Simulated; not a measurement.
# Strain response of AlGaN$_{2}$

All numbers below come from DFT PBE, scalar-relativistic, plane waves, PAW. Settings: 420 eV cutoff, 8×8×6 k-mesh, Gaussian smearing of 0.02 eV, no spin polarisation.

Reference structure (relaxed):

```yaml
crystal:
  lattice:
    - [3.16827, 0.00000, 0.00000]
    - [0.00000, 3.16827, 0.00000]
    - [0.00000, 0.00000, 4.46314]
  atoms:
    - { symbol: Al, position: [0.50000, 0.50000, 0.50000] }
    - { symbol: Ga, position: [0.00000, 0.00000, 0.00000] }
    - { symbol: N, position: [0.50000, 0.00000, 0.73827] }
    - { symbol: N, position: [0.00000, 0.50000, 0.26173] }
```

Deformation: c alone is stretched, the rest of the cell is held and the atoms relax, all within the symmetry that the strain leaves. Energies are extrapolated to zero smearing. Gaps are Kohn–Sham gaps over the whole zone.

```csv
strain (%),ΔE (meV/atom),a (Å),b (Å),c (Å),gap (eV)
-6.0,34.0,3.168,3.168,4.195,3.15
-4.0,15.0,3.168,3.168,4.285,2.98
-2.0,3.7,3.168,3.168,4.374,2.81
+0.0,0.0,3.168,3.168,4.463,2.65
+2.0,3.6,3.168,3.168,4.552,2.48
+4.0,14.5,3.168,3.168,4.642,2.30
+6.0,32.3,3.168,3.168,4.731,2.13
```

(1) What stiffness (1/V) d²E/dε² at zero strain does a cubic fit over all points give?

(2) How fast does the gap move with strain on either side?

Results:

(1) A cubic fit gives (1/V) d²E/dε² = 263 GPa at zero strain (the elastic constant along c at held a and b).

(2) -84 meV per percent on the compressed side and -85 meV per percent on the stretched side; it is direct at -2.0 %, indirect at zero and direct at +2.0 %.

Cost: 14 of the runs behind this (inputs of 4 atoms) took 2 to 36 s of wall time each (median 23 s), on one thread of Intel Xeon 6975P-C (Granite Rapids) or Intel Xeon at 2.5 GHz (Skylake/Cascade Lake). For example: PBE single point, 2 s; PBE relaxation (6 runs), 27 to 36 s each. Each time covers all that its run computed. The hosts were shared, and the program was a development build.
